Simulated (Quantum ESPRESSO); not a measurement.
# AlP (P6_3mc) in Quantum ESPRESSO: settings compared

The runs below take AlP through band structure, with LDA, PBEsol, r2SCAN.

All numbers are computed with Quantum ESPRESSO 7.5; they aren't measurements. Logs are shortened: lines on timing, memory, paths and dates and some standing lists are left out, and cuts for length are marked.

### 1 Starting point

The structure is hexagonal, space group P6_3mc (No. 186). Conventional cell: a = 3.863 Å, b = 3.863 Å, c = 6.341 Å, α = 90.00°, β = 90.00°, γ = 120.00°. P (site symmetry 3m) has 4 Al at 2.37 to 2.38 Å as nearest neighbours. Around Al (site symmetry 3m) lie 4 P at 2.37 to 2.38 Å.

Measurements of this composition are mostly on another form, of space group No. 216.

### 2 Band structure, LDA

Contents of pw.in:

```
&CONTROL
  calculation = 'scf'
  prefix = 'pwscf'
  outdir = './tmp'
  pseudo_dir = './pseudo'
  tprnfor = .true.
  tstress = .true.
  disk_io = 'low'
/
&SYSTEM
  ibrav = 0
  celldm(1) = 8
  nat = 4
  ntyp = 2
  ecutwfc = 45
  ecutrho = 360
  nbnd = 14
  occupations = 'smearing'
  smearing = 'fd'
  degauss = 0.00367493
/
&ELECTRONS
  conv_thr = 8d-10
  electron_maxstep = 120
  mixing_beta = 0.5
/
ATOMIC_SPECIES
P     30.9738 p_lda_v1.5.uspp.F.UPF
Al    26.9815 al_lda_v1.uspp.F.UPF
CELL_PARAMETERS alat
  0.9126155447783   0.0000000000000   0.0000000000000
 -0.4563077724010   0.7903482456733   0.0000000000000
  0.0000000000000   0.0000000000000   1.4979488485480
ATOMIC_POSITIONS crystal
P      0.6666666667    0.3333333333    0.8749310000
P      0.3333333333    0.6666666667    0.3749310000
Al     0.6666666667    0.3333333333    0.5000690000
Al     0.3333333333    0.6666666667    0.0000690000
K_POINTS automatic
8 8 4 0 0 0
```

Contents of bands.in:

```
&CONTROL
  calculation = 'bands'
  prefix = 'pwscf'
  outdir = './tmp'
  pseudo_dir = './pseudo'
  disk_io = 'low'
  verbosity = 'high'
/
&SYSTEM
  ibrav = 0
  celldm(1) = 8
  nat = 4
  ntyp = 2
  ecutwfc = 45
  ecutrho = 360
  nbnd = 14
  occupations = 'smearing'
  smearing = 'fd'
  degauss = 0.00367493
/
&ELECTRONS
  conv_thr = 1d-08
  electron_maxstep = 120
  mixing_beta = 0.5
  diago_full_acc = .true.
  startingwfc = 'random'
/
ATOMIC_SPECIES
P     30.9738 p_lda_v1.5.uspp.F.UPF
Al    26.9815 al_lda_v1.uspp.F.UPF
CELL_PARAMETERS alat
  0.9126155447783   0.0000000000000   0.0000000000000
 -0.4563077724010   0.7903482456733   0.0000000000000
  0.0000000000000   0.0000000000000   1.4979488485480
ATOMIC_POSITIONS crystal
P      0.6666666667    0.3333333333    0.8749310000
P      0.3333333333    0.6666666667    0.3749310000
Al     0.6666666667    0.3333333333    0.5000690000
Al     0.3333333333    0.6666666667    0.0000690000
K_POINTS crystal
60
 0.0000000000  0.0000000000  0.0000000000 1
 0.0625000000  0.0000000000  0.0000000000 1
 0.1250000000  0.0000000000  0.0000000000 1
 0.1875000000  0.0000000000  0.0000000000 1
 0.2500000000  0.0000000000  0.0000000000 1
 0.3125000000  0.0000000000  0.0000000000 1
 0.3750000000  0.0000000000  0.0000000000 1
 0.4375000000  0.0000000000  0.0000000000 1
 0.5000000000  0.0000000000  0.0000000000 1
 0.4583333333  0.0833333333  0.0000000000 1
 0.4166666667  0.1666666667  0.0000000000 1
 0.3750000000  0.2500000000  0.0000000000 1
 0.3333333333  0.3333333333  0.0000000000 1
 0.2962962963  0.2962962963  0.0000000000 1
 0.2592592593  0.2592592593  0.0000000000 1
 0.2222222222  0.2222222222  0.0000000000 1
 0.1851851852  0.1851851852  0.0000000000 1
 0.1481481481  0.1481481481  0.0000000000 1
 0.1111111111  0.1111111111  0.0000000000 1
 0.0740740741  0.0740740741  0.0000000000 1
 0.0370370370  0.0370370370  0.0000000000 1
 0.0000000000  0.0000000000  0.0000000000 1
 0.0000000000  0.0000000000  0.1250000000 1
 0.0000000000  0.0000000000  0.2500000000 1
 0.0000000000  0.0000000000  0.3750000000 1
 0.0000000000  0.0000000000  0.5000000000 1
 0.0625000000  0.0000000000  0.5000000000 1
 0.1250000000  0.0000000000  0.5000000000 1
 0.1875000000  0.0000000000  0.5000000000 1
 0.2500000000  0.0000000000  0.5000000000 1
 0.3125000000  0.0000000000  0.5000000000 1
 0.3750000000  0.0000000000  0.5000000000 1
 0.4375000000  0.0000000000  0.5000000000 1
 0.5000000000  0.0000000000  0.5000000000 1
 0.4666666667  0.0666666667  0.5000000000 1
 0.4333333333  0.1333333333  0.5000000000 1
 0.4000000000  0.2000000000  0.5000000000 1
 0.3666666667  0.2666666667  0.5000000000 1
 0.3333333333  0.3333333333  0.5000000000 1
 0.3000000000  0.3000000000  0.5000000000 1
 0.2666666667  0.2666666667  0.5000000000 1
 0.2333333333  0.2333333333  0.5000000000 1
 0.2000000000  0.2000000000  0.5000000000 1
 0.1666666667  0.1666666667  0.5000000000 1
 0.1333333333  0.1333333333  0.5000000000 1
 0.1000000000  0.1000000000  0.5000000000 1
 0.0666666667  0.0666666667  0.5000000000 1
 0.0333333333  0.0333333333  0.5000000000 1
 0.0000000000  0.0000000000  0.5000000000 1
 0.5000000000  0.0000000000  0.5000000000 1
 0.5000000000  0.0000000000  0.3750000000 1
 0.5000000000  0.0000000000  0.2500000000 1
 0.5000000000  0.0000000000  0.1250000000 1
 0.5000000000  0.0000000000  0.0000000000 1
 0.3333333333  0.3333333333  0.0000000000 1
 0.3333333333  0.3333333333  0.1000000000 1
 0.3333333333  0.3333333333  0.2000000000 1
 0.3333333333  0.3333333333  0.3000000000 1
 0.3333333333  0.3333333333  0.4000000000 1
 0.3333333333  0.3333333333  0.5000000000 1
```

Potentials or basis: GBRV 1.5 LDA.

The run is started by

```sh
> OMP_NUM_THREADS=1 mpirun -n 2 pw.x -nk 2 -in pw.in > pw.out
> OMP_NUM_THREADS=1 mpirun -n 2 pw.x -nk 2 -in bands.in > bands.out
```

pw.out:

```text
This program is part of the open-source Quantum ESPRESSO suite
     for quantum simulation of materials; please cite
         "P. Giannozzi et al., J. Phys.:Condens. Matter 21 395502 (2009);
         "P. Giannozzi et al., J. Phys.:Condens. Matter 29 465901 (2017);
         "P. Giannozzi et al., J. Chem. Phys. 152 154105 (2020);
     in publications or presentations arising from this work. More details at

     Message from routine setup:
     using ibrav=0 with symmetry is DISCOURAGED, use correct ibrav instead

     K-points division:     npool     =       2
     Subspace diagonalization in iterative solution of the eigenvalue problem:
     a serial algorithm will be used

     G-vector sticks info
     --------------------
     sticks:   dense  smooth     PW     G-vecs:    dense   smooth      PW
     Sum        1333     661    199                63829    22599    3693

     Using Slab Decomposition

     bravais-lattice index     =            0
     lattice parameter (alat)  =       8.0000  a.u.
     unit-cell volume          =     553.1887 (a.u.)^3
     number of atoms/cell      =            4
     number of atomic types    =            2
     number of electrons       =        16.00
     number of Kohn-Sham states=           14
     kinetic-energy cutoff     =      45.0000  Ry
     charge density cutoff     =     360.0000  Ry
     scf convergence threshold =      8.0E-10
     mixing beta               =       0.5000
     number of iterations used =            8  plain     mixing
     Exchange-correlation= SLA  PZ   NOGX NOGC
                           (   1   1   0   0   0   0   0)

     celldm(1)=   8.000000  celldm(2)=   0.000000  celldm(3)=   0.000000
     celldm(4)=   0.000000  celldm(5)=   0.000000  celldm(6)=   0.000000

     crystal axes: (cart. coord. in units of alat)
               a(1) = (   0.912616   0.000000   0.000000 )
               a(2) = (  -0.456308   0.790348   0.000000 )
               a(3) = (   0.000000   0.000000   1.497949 )

     reciprocal axes: (cart. coord. in units 2 pi/alat)
               b(1) = (  1.095752  0.632633 -0.000000 )
               b(2) = (  0.000000  1.265265  0.000000 )
               b(3) = (  0.000000 -0.000000  0.667580 )

     PseudoPot. # 1 for P  read from file:
     p_lda_v1.5.uspp.F.UPF
     Pseudo is Ultrasoft + core correction, Zval =  5.0
     Generated by new atomic code, or converted to UPF format
     Using radial grid of  903 points,  6 beta functions with:
                l(1) =   0
                l(2) =   0
                l(3) =   1
                l(4) =   1
                l(5) =   2
                l(6) =   2
     Q(r) pseudized with  8 coefficients,  rinner =    1.300   1.300   1.300
                                                       1.300   1.300

     PseudoPot. # 2 for Al read from file:
     al_lda_v1.uspp.F.UPF
     Pseudo is Ultrasoft + core correction, Zval =  3.0
     Generated by new atomic code, or converted to UPF format
     Using radial grid of  893 points,  3 beta functions with:
                l(1) =   0
                l(2) =   1
                l(3) =   2
     Q(r) pseudized with  8 coefficients,  rinner =    0.900   0.900   0.900
                                                       0.900   0.900

     atomic species   valence    mass     pseudopotential
     P                 5.00    30.97380     P ( 1.00)
     Al                3.00    26.98150     Al( 1.00)

     12 Sym. Ops. (no inversion) found ( 6 have fractional translation)

   Cartesian axes

     site n.     atom                  positions (alat units)
         1        P      tau(   1) = (   0.4563078   0.2634494   1.3106019  )
         2        P      tau(   2) = (  -0.0000000   0.5268988   0.5616275  )
         3        Al     tau(   3) = (   0.4563078   0.2634494   0.7490778  )
         4        Al     tau(   4) = (  -0.0000000   0.5268988   0.0001034  )

     number of k points=    30  Fermi-Dirac smearing, width (Ry)=  0.0037
                       cart. coord. in units 2pi/alat
        k(    1) = (   0.0000000   0.0000000   0.0000000), wk =   0.0078125
        k(    2) = (   0.0000000   0.0000000   0.1668949), wk =   0.0156250
        k(    3) = (   0.0000000   0.0000000  -0.3337898), wk =   0.0078125
        k(    4) = (   0.0000000   0.1581581   0.0000000), wk =   0.0468750
        k(    5) = (   0.0000000   0.1581581   0.1668949), wk =   0.0937500
        k(    6) = (   0.0000000   0.1581581  -0.3337898), wk =   0.0468750
[... 22 lines left out ...]
        k(   29) = (   0.2739379   0.6326325   0.1668949), wk =   0.0937500
        k(   30) = (   0.2739379   0.6326325  -0.3337898), wk =   0.0468750

     Dense  grid:    63829 G-vectors     FFT dimensions: (  45,  45,  80)

     Smooth grid:    22599 G-vectors     FFT dimensions: (  32,  32,  54)

     Initial potential from superposition of free atoms

     starting charge      15.9953, renormalised to      16.0000
     Starting wfcs are   16 randomized atomic wfcs

     Self-consistent Calculation

     iteration #  1     ecut=    45.00 Ry     beta= 0.50
     Davidson diagonalization with overlap
     ethr =  1.00E-02,  avg # of iterations =  3.9

     total energy              =     -44.55875978 Ry
     estimated scf accuracy    <       0.18541474 Ry

     iteration #  2     ecut=    45.00 Ry     beta= 0.50
     Davidson diagonalization with overlap
     ethr =  1.16E-03,  avg # of iterations =  2.1

     total energy              =     -44.58489116 Ry
     estimated scf accuracy    <       0.01445692 Ry

     iteration #  3     ecut=    45.00 Ry     beta= 0.50
     Davidson diagonalization with overlap
     ethr =  9.04E-05,  avg # of iterations =  4.7
[... 22 lines left out ...]
     total energy              =     -44.58494227 Ry
     estimated scf accuracy    <       0.00000022 Ry

     iteration #  7     ecut=    45.00 Ry     beta= 0.50
     Davidson diagonalization with overlap
     ethr =  1.36E-09,  avg # of iterations =  5.3

     total energy              =     -44.58494285 Ry
     estimated scf accuracy    <       0.00000005 Ry

     iteration #  8     ecut=    45.00 Ry     beta= 0.50
     Davidson diagonalization with overlap
     ethr =  3.05E-10,  avg # of iterations =  2.5

     End of self-consistent calculation

          k = 0.0000 0.0000 0.0000 (  2803 PWs)   bands (ev):

    -6.7495  -5.0631  -0.8266   3.9183   3.9183   4.7457   4.8611   4.8611
     7.0964   7.8900   8.9854   8.9854   9.4645  10.5569

          k = 0.0000 0.0000 0.1669 (  2840 PWs)   bands (ev):

    -6.5770  -5.4359  -0.1132   3.4855   4.0347   4.0347   4.6963   4.6963
     7.3105   8.5693   9.0989   9.0989   9.5717  10.1579

          k = 0.0000 0.0000-0.3338 (  2834 PWs)   bands (ev):

    -6.0909  -6.0909   1.5281   1.5281   4.3419   4.3419   4.3419   4.3419
     7.9118   7.9118   9.5109   9.5109   9.5109   9.5109

          k = 0.0000 0.1582 0.0000 (  2805 PWs)   bands (ev):

    -6.5963  -4.9480  -0.6923   2.9061   3.6491   3.9157   4.6043   4.7288
     7.7697   8.4731   8.9453   9.3420   9.7292  10.5787
[... 28 lines left out ...]
    -5.5360  -4.4004  -0.4041   0.8329   1.1036   2.7812   3.3186   4.1058
     6.8481   8.3359   8.8421   9.6041  10.4245  11.9312

          k = 0.0000 0.4745 0.1669 (  2815 PWs)   bands (ev):

    -5.3987  -4.6028  -0.4460   0.4846   1.7007   2.9279   3.6218   3.8417
     6.8819   7.4736   8.6678   9.9946  10.2174  11.6462

          k = 0.0000 0.4745-0.3338 (  2826 PWs)   bands (ev):

    -5.0327  -5.0327  -0.1538  -0.1538   3.0194   3.0194   3.3314   3.3314
     7.1949   7.1949   8.5015   8.5015  11.7145  11.7146

          k = 0.0000-0.6326 0.0000 (  2834 PWs)   bands (ev):

    -5.1153  -4.4084  -0.5893   0.3042   1.2943   2.6457   2.7761   3.9934
     6.6541   8.1232   8.7099   9.4974  11.0480  11.7657

          k = 0.0000-0.6326 0.1669 (  2816 PWs)   bands (ev):

    -5.0100  -4.5024  -0.7635  -0.1371   1.9913   2.7942   3.2986   3.7230
     6.8697   7.0349   8.8179   9.4276  10.1414  11.5651

          k = 0.0000-0.6326-0.3338 (  2820 PWs)   bands (ev):

    -4.7520  -4.7520  -0.6769  -0.6769   3.1782   3.1782   3.2034   3.2034
     7.0144   7.0144   8.0251   8.0251  11.7568  11.7568

          k = 0.1370 0.2372 0.0000 (  2812 PWs)   bands (ev):

    -6.3001  -4.7429  -0.4569   1.9296   2.6106   3.2847   4.2873   4.3111
     8.3960   8.6140   9.0244   9.6152  10.1056  10.4935

          k = 0.1370 0.2372 0.1669 (  2805 PWs)   bands (ev):

    -6.1358  -5.0739   0.0891   2.2032   2.2202   3.2128   4.0434   4.0906
     8.1927   8.5272   9.3707   9.6670   9.9387  10.4104

          k = 0.1370 0.2372-0.3338 (  2822 PWs)   bands (ev):

    -5.6771  -5.6771   1.2017   1.2017   3.0180   3.0180   3.5941   3.5941
     8.5782   8.5782   9.3249   9.3249  10.4347  10.4347
[... 48 lines left out ...]
    -4.7831  -4.4469  -0.1141   0.3316   0.9228   1.9217   2.5131   2.5786
     7.1000   9.7000  10.4868  10.9380  11.3248  11.6962

          k = 0.2739 0.6326 0.1669 (  2826 PWs)   bands (ev):

    -4.7154  -4.4720  -0.3825  -0.0771   1.0761   2.2014   2.6280   3.1543
     7.7426   8.7688   9.2372   9.8553  11.2066  11.9016

          k = 0.2739 0.6326-0.3338 (  2820 PWs)   bands (ev):

    -4.5722  -4.5722  -0.4816  -0.4816   1.5525   1.5525   3.5679   3.5679
     7.7759   7.7759   9.5510   9.5510  10.8037  10.8037

     the Fermi energy is     5.7542 ev

!    total energy              =     -44.58494286 Ry
     estimated scf accuracy    <          4.4E-10 Ry
     smearing contrib. (-TS)   =      -0.00000000 Ry
     internal energy E=F+TS    =     -44.58494286 Ry

     The total energy is F=E-TS. E is the sum of the following terms:
     one-electron contribution =       6.75964506 Ry
     hartree contribution      =       3.74224655 Ry
     xc contribution           =     -20.33510317 Ry
     ewald contribution        =     -34.75173130 Ry

     convergence has been achieved in   8 iterations

     Forces acting on atoms (cartesian axes, Ry/au):

     atom    1 type  1   force =     0.00000000    0.00000000    0.00004427
     atom    2 type  1   force =     0.00000000   -0.00000000    0.00004427
     atom    3 type  2   force =     0.00000000    0.00000000   -0.00004427
     atom    4 type  2   force =    -0.00000000   -0.00000000   -0.00004427

     Total force =     0.000089     Total SCF correction =     0.000002

     Computing stress (Cartesian axis) and pressure

          total   stress  (Ry/bohr**3)                   (kbar)     P=      -19.23
  -0.00013239  -0.00000000   0.00000000          -19.47       -0.00        0.00
  -0.00000000  -0.00013239   0.00000000           -0.00      -19.47        0.00
   0.00000000   0.00000000  -0.00012744            0.00        0.00      -18.75

=------------------------------------------------------------------------------=
   JOB DONE.
=------------------------------------------------------------------------------=
```

It took 59 s on 2 MPI ranks of Arm Neoverse V1, shared host; peak memory 0.38 GiB.

Results:

```yaml
Free_energy: -606.6091 eV
Pressure: -1.9 GPa
Band_gap_on_the_k_mesh: 1.79 eV, indirect (least direct gap 2.24 eV)
Band_gap_along_the_path: 1.79 eV, indirect (least direct gap 2.24 eV)
```

Levels at the corners of the path, in eV from the valence-band top:
| point | band 5 | band 6 | band 7 | band 8 | band 9 | band 10 | band 11 | band 12 |
| --- | --- | --- | --- | --- | --- | --- | --- | --- |
| Γ | -0.94 | -0.12 | 0.00 | 0.00 | 2.24 | 3.03 | 4.12 | 4.12 |
| M | -3.57 | -2.22 | -2.08 | -0.87 | 1.79 | 3.26 | 3.85 | 4.64 |
| K | -4.17 | -2.64 | -2.64 | -2.47 | 2.09 | 5.97 | 5.97 | 6.06 |
| Γ | -0.94 | -0.12 | 0.00 | 0.00 | 2.24 | 3.03 | 4.12 | 4.12 |
| A | -0.52 | -0.52 | -0.52 | -0.52 | 3.05 | 3.05 | 4.65 | 4.65 |
| L | -1.68 | -1.68 | -1.66 | -1.66 | 2.15 | 2.15 | 3.16 | 3.16 |
| H | -3.51 | -3.51 | -1.26 | -1.26 | 2.97 | 2.97 | 4.59 | 4.59 |
| A | -0.52 | -0.52 | -0.52 | -0.52 | 3.05 | 3.05 | 4.65 | 4.65 |
| L | -1.68 | -1.68 | -1.66 | -1.66 | 2.15 | 2.15 | 3.16 | 3.16 |
| M | -3.57 | -2.22 | -2.08 | -0.87 | 1.79 | 3.26 | 3.85 | 4.64 |
| K | -4.17 | -2.64 | -2.64 | -2.47 | 2.09 | 5.97 | 5.97 | 6.06 |
| H | -3.51 | -3.51 | -1.26 | -1.26 | 2.97 | 2.97 | 4.59 | 4.59 |

Caveat: some levels on the path didn't converge.

(Part 1 of 3 ends here.)
